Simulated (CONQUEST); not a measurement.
# Te2Pt (Moncheite) (P-3m1) in CONQUEST: equation of state

How stiff is Te2Pt (Moncheite) in PBEsol, and what volume does it want? The cell is scaled to several volumes.

All numbers are computed with CONQUEST 1.3; they aren't measurements. Logs are shortened: lines on timing, memory, paths and dates and some standing lists are left out, and cuts for length are marked.

## 1. Starting point

The structure is trigonal, space group P-3m1 (No. 164). The conventional cell has a = 4.010 Å, b = 4.010 Å, c = 5.201 Å, α = 90.00°, β = 90.00°, γ = 120.00°. Around Pt (site symmetry -3m) lie 6 Te at 2.66 Å. Te (site symmetry 3m) has 3 Pt at 2.66 Å as nearest neighbours.

## 2. Equation of state, PBEsol, 22.69 Å³/atom (volume scaled by 0.94)

File Conquest_input:

```
IO.Title Te2Pt
IO.Coordinates coords.dat
IO.FractionalAtomicCoords T
IO.Iprint 2
IO.Iprint_init 1
General.NumberOfSpecies 2
General.PseudopotentialType hamann
AtomMove.TypeOfRun static
AtomMove.FullStress T
Grid.PointsAlongX 40
Grid.PointsAlongY 60
Grid.PointsAlongZ 72
DM.SolutionMethod diagon
Diag.MPMesh T
Diag.GammaCentred T
Diag.MPMeshX 7
Diag.MPMeshY 5
Diag.MPMeshZ 4
Diag.kT 0.00183747
minE.SCTolerance 1e-6
SC.MaxIters 100
IO.AtomChargeOutput T
%block ChemicalSpeciesLabel
1 195.080 Pt
2 127.600 Te
%endblock
```

File coords.dat:

```
    7.4231093384     0.0000000000     0.0000000000
    0.0000000000     9.6278283464     0.0000000000
    0.0000000000     0.0000000000    12.8572025237
6
  0.0000000000   0.0000000000   0.0000000000 1 T T T
  0.5000000000   0.0000000000   0.5000000000 1 T T T
  0.0000000000   0.7500000000   0.3333333330 2 T T T
  0.5000000000   0.7500000000   0.8333333330 2 T T T
  0.0000000000   0.2500000000   0.6666666670 2 T T T
  0.5000000000   0.2500000000   0.1666666670 2 T T T
```

Potentials or basis: PseudoDojo NC PBEsol, DZP, grid of 40 × 60 × 72 points.

Command:

```
OMP_NUM_THREADS=1 Conquest
```

Standard output:

```text
Simulation cell dimensions:     7.4231 a0 x     9.6278 a0 x    12.8572 a0

      Atomic coordinates (a0)
         Atom         X         Y         Z  Species
            1    0.0000    0.0000    0.0000        1
            2    3.7116    0.0000    6.4286        1
            3    0.0000    7.2209    4.2857        2
            4    3.7116    7.2209   10.7143        2
            5    0.0000    2.4070    8.5715        2
            6    3.7116    2.4070    2.1429        2

         Monkhorst-Pack mesh:   7 x   5 x   4 gamma-centred
        This calculation includes non-local pseudopotentials,
         with a maximum core radius of      7.20632768

    Job title: Te2Pt
    Job to be run: static calculation

[... 5 lines left out ...]
      Using Fermi-Dirac smearing

    Integration grid size:     40 x   60 x   72

    Integration grid spacing:  0.186 a0 x 0.160 a0 x 0.179 a0

    Number of species:  2
    --------------------------------------------------------
    |   #  mass (au)  Charge (e)  SF Rad (a0)  NSF  Label  |
    --------------------------------------------------------
    |   1    195.080      18.000        7.423   19  Pt     |
    |   2    127.600      16.000        7.238   18  Te     |
    --------------------------------------------------------
          SCF tolerance:                 0.00000100
          SCF iterations:               100

    LibXC version:  6. 2. 2
    Using the GGA functional Perdew, Burke & Ernzerhof SOL
    Using the GGA functional Perdew, Burke & Ernzerhof SOL

           radial cut-off to be used is taken to be max PAO cut-off radius for this species:    7.206328

           greatest ang. mom. for making density from PAOs:  2

           radial cut-off to be used is taken to be max PAO cut-off radius for this species:    6.869827

           greatest ang. mom. for making density from PAOs:  2
    Minimum blocs/proc is     2700. Maximum blocs/proc is     2700
    set_atom_dens: In set_atomic_density, electrons :     100.000000000000
 matrix_size & matrix_size_padH =          110         110

    Screened ion int: energy:    -514.559758219648 Ha

    new_SC_potl: Starting.  Tolerance:  0.10000E-05

    PulayMixSC: Starting Pulay mixing, A_up =  0.500 A_dn =  0.500
    PulayMixSC: Spin non-polarised calculation.
          Harris-Foulkes Energy            :      -679.843521366938603 Ha
          GroundState Energy (E-(1/2)TS)   :      -679.843870410909176 Ha
          Free Energy (E-TS)               :      -679.844219454879635 Ha
          DFT Total Energy                 :      -679.717122005240753 Ha
          Total number of electrons        :        99.999999999997783
    PulayMixSC: Pulay iteration     1 residual:              0.18521E-02
          Harris-Foulkes Energy            :      -679.852097540608156 Ha
          GroundState Energy (E-(1/2)TS)   :      -679.852395067065004 Ha
          Free Energy (E-TS)               :      -679.852692593521851 Ha
          DFT Total Energy                 :      -679.666138568744600 Ha
          Total number of electrons        :       100.000051320216855
    PulayMixSC: Pulay iteration     2 residual:              0.12686E-02
          Harris-Foulkes Energy            :      -679.813820987228382 Ha
          GroundState Energy (E-(1/2)TS)   :      -679.814257903332305 Ha
          Free Energy (E-TS)               :      -679.814694819436227 Ha
          DFT Total Energy                 :      -679.782382074236239 Ha
          Total number of electrons        :       100.000066689751833
    PulayMixSC: Pulay iteration     3 residual:              0.75433E-03
          Harris-Foulkes Energy            :      -679.806965902976231 Ha
          GroundState Energy (E-(1/2)TS)   :      -679.807431058137809 Ha
          Free Energy (E-TS)               :      -679.807896213299500 Ha
          DFT Total Energy                 :      -679.806616952152581 Ha
          Total number of electrons        :       100.000096306162249
    PulayMixSC: Pulay iteration     4 residual:              0.67384E-04
          Harris-Foulkes Energy            :      -679.806864029658300 Ha
          GroundState Energy (E-(1/2)TS)   :      -679.807337997023069 Ha
          Free Energy (E-TS)               :      -679.807811964387838 Ha
          DFT Total Energy                 :      -679.806831217424133 Ha
          Total number of electrons        :       100.000099595453705
    PulayMixSC: Pulay iteration     5 residual:              0.19440E-04
          Harris-Foulkes Energy            :      -679.806860958986590 Ha
          GroundState Energy (E-(1/2)TS)   :      -679.807333007896773 Ha
          Free Energy (E-TS)               :      -679.807805056806956 Ha
          DFT Total Energy                 :      -679.806860280765477 Ha
          Total number of electrons        :       100.000100967659449
    PulayMixSC: Pulay iteration     6 residual:              0.31281E-05
          Harris-Foulkes Energy            :      -679.806860256995151 Ha
          GroundState Energy (E-(1/2)TS)   :      -679.807332616665803 Ha
          Free Energy (E-TS)               :      -679.807804976336342 Ha
          DFT Total Energy                 :      -679.806860195274112 Ha
          Total number of electrons        :       100.000100769948602
    PulayMixSC: Pulay iteration     7 residual:              0.85630E-06
    PulayMixSC: Reached SCF tolerance of  0.85630E-06 after      7 iterations
      | Number of electrons      =       100.000101
      |* band energy as 2Tr[K.H] =      -117.267740300729784 Ha
      |  screened ion-ion energy =      -514.559758219647506 Ha
      |  Ha correction           =         2.623539899914428 Ha
      |  XC correction           =       -50.602943647347416 Ha
      | GS Energy as E-(1/2)TS   =      -679.807332616665803 Ha
      | Free Energy as E-TS      =      -679.807804976336342 Ha
      |* Harris-Foulkes energy   =      -679.806860256995151 Ha
      |* DFT total energy        =      -679.806860195274112 Ha
      |  estimated accuracy      =        -0.000000061721039 Ha

    force: Forces on atoms (Ha/a0)
    force:  Atom   X              Y              Z
    force:     1  -0.0000000000  -0.0000000000  -0.0000000000
    force:     2  -0.0000000000  -0.0000000000   0.0000000000
    force:     3  -0.0000000000  -0.0445240843  -0.0005342926
    force:     4  -0.0000000000  -0.0445240843  -0.0005342926
    force:     5  -0.0000000000   0.0445240843   0.0005342926
    force:     6  -0.0000000000   0.0445240843   0.0005342926

    force: Maximum force :        0.04452408(Ha/a0) on atom         5 in y direction
    force: Force Residual:        0.03635638 Ha/a0
    force: Total stress:        -18.65993319     0.00000000     0.00000000 GPa
                             0.00000000   -14.89265712    -0.08615101
                             0.00000000    -0.08615103   -18.86575700
    force: Average pressure:     17.47278244 GPa

    force: Finished force
    get_E_and_F: Change in energy during last step of electronic optimisation:  0.70199E-06

    BIBLIOGRAPHY: Please consider citing the following references in the conquest.bib file

    CONQUEST:         Bowler2002pt, Miyazaki2004, Nakata2020
    Basis:            Bowler2019
    DM:               Bowler:2006xr
    Pseudopotentials: Hamann2013, Bowler2019
    XC references from LibXC:
```

Wall time 4 min (1 thread of Intel Xeon at 2.50GHz (Skylake/Cascade Lake), shared host); peak memory 1.3 GiB.

Results:

* Free energy: -18498.5128 eV
* Pressure: 17.5 GPa
* Largest force: 2.290 eV/Å
* Band gap on the k mesh: none (metal or under the smearing width)
* Mulliken charges: Pt -0.63; Te +0.32 e

Caveat: Mulliken charges move with the basis; the basis of atomic orbitals isn't converged, which shifts pressures, moduli and gaps; forces of over 1 eV/Å show positions far from the minimum, so gaps and moduli don't describe the material at rest.

## 3. Equation of state, PBEsol, 23.18 Å³/atom (volume scaled by 0.96)

Conquest_input is that of step 2.

Changes to coords.dat since step 2:

```diff
@@ -1,4 +1,4 @@
-    7.4231093384     0.0000000000     0.0000000000
-    0.0000000000     9.6278283464     0.0000000000
-    0.0000000000     0.0000000000    12.8572025237
+    7.4753864787     0.0000000000     0.0000000000
+    0.0000000000     9.6956321884     0.0000000000
+    0.0000000000     0.0000000000    12.9477491867
 6
```

Potentials or basis: PseudoDojo NC PBEsol, DZP, grid of 40 × 60 × 72 points.

Command:

```
OMP_NUM_THREADS=1 Conquest
```

Standard output:

```text
Simulation cell dimensions:     7.4754 a0 x     9.6956 a0 x    12.9477 a0

      Atomic coordinates (a0)
         Atom         X         Y         Z  Species
            1    0.0000    0.0000    0.0000        1
            2    3.7377    0.0000    6.4739        1
            3    0.0000    7.2717    4.3159        2
            4    3.7377    7.2717   10.7898        2
            5    0.0000    2.4239    8.6318        2
            6    3.7377    2.4239    2.1580        2

         Monkhorst-Pack mesh:   7 x   5 x   4 gamma-centred
        This calculation includes non-local pseudopotentials,
         with a maximum core radius of      7.20632768

    Job title: Te2Pt
    Job to be run: static calculation

[... 5 lines left out ...]
      Using Fermi-Dirac smearing

    Integration grid size:     40 x   60 x   72

[... 72 lines left out ...]
          DFT Total Energy                 :      -679.817185790431267 Ha
          Total number of electrons        :       100.000100301661405
    PulayMixSC: Pulay iteration     7 residual:              0.88952E-06
    PulayMixSC: Reached SCF tolerance of  0.88952E-06 after      7 iterations
      | Number of electrons      =       100.000100
      |* band energy as 2Tr[K.H] =      -117.183722879635454 Ha
      |  screened ion-ion energy =      -514.698159014470775 Ha
      |  Ha correction           =         2.686769548794034 Ha
      |  XC correction           =       -50.622116036244762 Ha
      | GS Energy as E-(1/2)TS   =      -679.817649403718519 Ha
      | Free Energy as E-TS      =      -679.818112951106059 Ha
      |* Harris-Foulkes energy   =      -679.817185856330980 Ha
      |* DFT total energy        =      -679.817185790431267 Ha
      |  estimated accuracy      =        -0.000000065899712 Ha

    force: Forces on atoms (Ha/a0)
    force:  Atom   X              Y              Z
    force:     1   0.0000000000   0.0000000000   0.0000000000
    force:     2  -0.0000000000   0.0000000000   0.0000000000
    force:     3  -0.0000000000  -0.0375267712  -0.0005375652
    force:     4  -0.0000000000  -0.0375267712  -0.0005375652
    force:     5   0.0000000000   0.0375267712   0.0005375652
    force:     6  -0.0000000000   0.0375267712   0.0005375652

    force: Maximum force :        0.03752677(Ha/a0) on atom         6 in y direction
    force: Force Residual:        0.03064362 Ha/a0
    force: Total stress:        -14.23833327     0.00000000     0.00000000 GPa
                             0.00000000   -11.87900966    -0.08380501
                             0.00000000    -0.08380503   -14.72452195
    force: Average pressure:     13.61395496 GPa

    force: Finished force
    get_E_and_F: Change in energy during last step of electronic optimisation:  0.98915E-06

    BIBLIOGRAPHY: Please consider citing the following references in the conquest.bib file

    CONQUEST:         Bowler2002pt, Miyazaki2004, Nakata2020
    Basis:            Bowler2019
    DM:               Bowler:2006xr
    Pseudopotentials: Hamann2013, Bowler2019
    XC references from LibXC:
```

Wall time 4 min (1 thread of Intel Xeon at 2.50GHz (Skylake/Cascade Lake), shared host); peak memory 1.2 GiB.

What came out:

| Item | Value |
| --- | --- |
| Free energy | -18498.7932 eV |
| Pressure | 13.6 GPa |
| Largest force | 1.930 eV/Å |
| Band gap on the k mesh | none (metal or under the smearing width) |
| Mulliken charges | Pt -0.63; Te +0.31 e |

Caveat: Mulliken charges move with the basis; the basis of atomic orbitals isn't converged, which shifts pressures, moduli and gaps; forces of over 1 eV/Å show positions far from the minimum, so gaps and moduli don't describe the material at rest.

## 4. Equation of state, PBEsol, 23.66 Å³/atom (volume scaled by 0.98)

Conquest_input is that of step 3.

Changes to coords.dat since step 3:

```diff
@@ -1,4 +1,4 @@
-    7.4753864787     0.0000000000     0.0000000000
-    0.0000000000     9.6956321884     0.0000000000
-    0.0000000000     0.0000000000    12.9477491867
+    7.5269424974     0.0000000000     0.0000000000
+    0.0000000000     9.7625007305     0.0000000000
+    0.0000000000     0.0000000000    13.0370468305
 6
```

Command:

```
OMP_NUM_THREADS=1 Conquest
```

Wall time 3 min (1 thread of Intel Xeon at 2.50GHz (Skylake/Cascade Lake), shared host); peak memory 1.2 GiB.

The run converged. Its results:

```yaml
Free_energy: -18499.0092 eV
Pressure: 10.3 GPa
Largest_force: 1.601 eV/Å
Band_gap_on_the_k_mesh: none (metal or under the smearing width)
Mulliken_charges: Pt -0.62; Te +0.31 e
```

Caveat: Mulliken charges move with the basis; the basis of atomic orbitals isn't converged, which shifts pressures, moduli and gaps; forces of over 1 eV/Å show positions far from the minimum, so gaps and moduli don't describe the material at rest.

## 5. Equation of state, PBEsol, 24.14 Å³/atom

Conquest_input is that of step 4.

Changes to coords.dat since step 4:

```diff
@@ -1,4 +1,4 @@
-    7.5269424974     0.0000000000     0.0000000000
-    0.0000000000     9.7625007305     0.0000000000
-    0.0000000000     0.0000000000    13.0370468305
+    7.5778017597     0.0000000000     0.0000000000
+    0.0000000000     9.8284655742     0.0000000000
+    0.0000000000     0.0000000000    13.1251376569
 6
```

Command:

```
OMP_NUM_THREADS=1 Conquest
```

Wall time 3.4 min (1 thread of Intel Xeon at 2.50GHz (Skylake/Cascade Lake), shared host); peak memory 1.2 GiB.

The run converged. Its results:

```yaml
Free_energy: -18499.1703 eV
Pressure: 7.4 GPa
Largest_force: 1.302 eV/Å
Band_gap_on_the_k_mesh: none (metal or under the smearing width)
Mulliken_charges: Pt -0.60; Te +0.30 e
```

Caveat: Mulliken charges move with the basis; the basis of atomic orbitals isn't converged, which shifts pressures, moduli and gaps; forces of over 1 eV/Å show positions far from the minimum, so gaps and moduli don't describe the material at rest.

## 6. Equation of state, PBEsol, 24.63 Å³/atom (volume scaled by 1.02)

Conquest_input is that of step 5.

Changes to coords.dat since step 5:

```diff
@@ -1,4 +1,4 @@
-    7.5778017597     0.0000000000     0.0000000000
-    0.0000000000     9.8284655742     0.0000000000
-    0.0000000000     0.0000000000    13.1251376569
+    7.6279873398     0.0000000000     0.0000000000
+    0.0000000000     9.8935566471     0.0000000000
+    0.0000000000     0.0000000000    13.2120616316
 6
```

Potentials or basis: PseudoDojo NC PBEsol, DZP, grid of 40 × 60 × 72 points.

Command:

```
OMP_NUM_THREADS=1 Conquest
```

Run time: 3.1 min. Hardware: 1 thread of Intel Xeon at 2.50GHz (Skylake/Cascade Lake), shared host; peak memory 1.2 GiB.

The run converged. Its results:

| Property | Result |
| --- | --- |
| Free energy | -18499.2785 eV |
| Pressure | 4.5 GPa |
| Largest force | 1.029 eV/Å |
| Band gap on the k mesh | none (metal or under the smearing width) |
| Mulliken charges | Pt -0.59; Te +0.30 e |

Caveat: Mulliken charges move with the basis; the basis of atomic orbitals isn't converged, which shifts pressures, moduli and gaps; forces of over 1 eV/Å show positions far from the minimum, so gaps and moduli don't describe the material at rest.

## 7. Equation of state, PBEsol, 25.11 Å³/atom (volume scaled by 1.04)

Conquest_input is that of step 6.

Changes to coords.dat since step 6:

```diff
@@ -1,4 +1,4 @@
-    7.6279873398     0.0000000000     0.0000000000
-    0.0000000000     9.8935566471     0.0000000000
-    0.0000000000     0.0000000000    13.2120616316
+    7.6775211131     0.0000000000     0.0000000000
+    0.0000000000     9.9578023217     0.0000000000
+    0.0000000000     0.0000000000    13.2978566435
 6
```

Command:

```
OMP_NUM_THREADS=1 Conquest
```

It took 3.6 min on 1 thread of Intel Xeon at 2.50GHz (Skylake/Cascade Lake), shared host; peak memory 1.2 GiB.

The run converged. Its results:

| Quantity | Value |
| --- | --- |
| Free energy | -18499.3388 eV |
| Pressure | 2.2 GPa |
| Largest force | 0.774 eV/Å |
| Band gap on the k mesh | none (metal or under the smearing width) |
| Mulliken charges | Pt -0.58; Te +0.29 e |

Caveat: Mulliken charges move with the basis; the basis of atomic orbitals isn't converged, which shifts pressures, moduli and gaps.

## 8. Equation of state, PBEsol, 25.59 Å³/atom (volume scaled by 1.06)

Conquest_input is that of step 7.

Changes to coords.dat since step 7:

```diff
@@ -1,4 +1,4 @@
-    7.6775211131     0.0000000000     0.0000000000
-    0.0000000000     9.9578023217     0.0000000000
-    0.0000000000     0.0000000000    13.2978566435
+    7.7264238400     0.0000000000     0.0000000000
+    0.0000000000    10.0212295241     0.0000000000
+    0.0000000000     0.0000000000    13.3825586510
 6
```

Command:

```
OMP_NUM_THREADS=1 Conquest
```

Run time: 3.3 min. Hardware: 1 thread of Intel Xeon at 2.50GHz (Skylake/Cascade Lake), shared host; peak memory 1.2 GiB.

Results (log left out):

- Free energy: -18499.3600 eV
- Pressure: 0.1 GPa
- Largest force: 0.545 eV/Å
- Band gap on the k mesh: none (metal or under the smearing width)
- Mulliken charges: Pt -0.57; Te +0.28 e

Caveat: Mulliken charges move with the basis; the basis of atomic orbitals isn't converged, which shifts pressures, moduli and gaps.

## 9. Equation of state, PBEsol

Potentials or basis: PseudoDojo NC PBEsol, DZP, grid of 40 × 60 × 72 points.

This step only gathers the single runs of the series.

Results:

```yaml
Equilibrium_volume: "25.60 Å³/atom (rough: see the caveat)"
Bulk_modulus_at_fixed_shape_and_positions: 111 GPa (rough)
```

Energy against volume, from the lowest point:
```csv
volume (Å³/atom),energy (meV/atom)
22.694,141.21
23.177,94.46
23.660,58.48
24.143,31.62
24.626,13.58
25.108,3.53
25.591,0.00
```

Caveat: the minimum lies near or beyond the end of the volumes run; the DZP basis gives volumes some 2 % larger than converged bases do, and moduli off by several per cent; the cell was scaled at fixed shape and fractional positions, which overstates the stiffness of a crystal with free parameters, most of all of layers and chains; the basis of atomic orbitals isn't converged, which shifts pressures, moduli and gaps. Spin-orbit coupling is left out, which matters for the levels of Pt, Te.
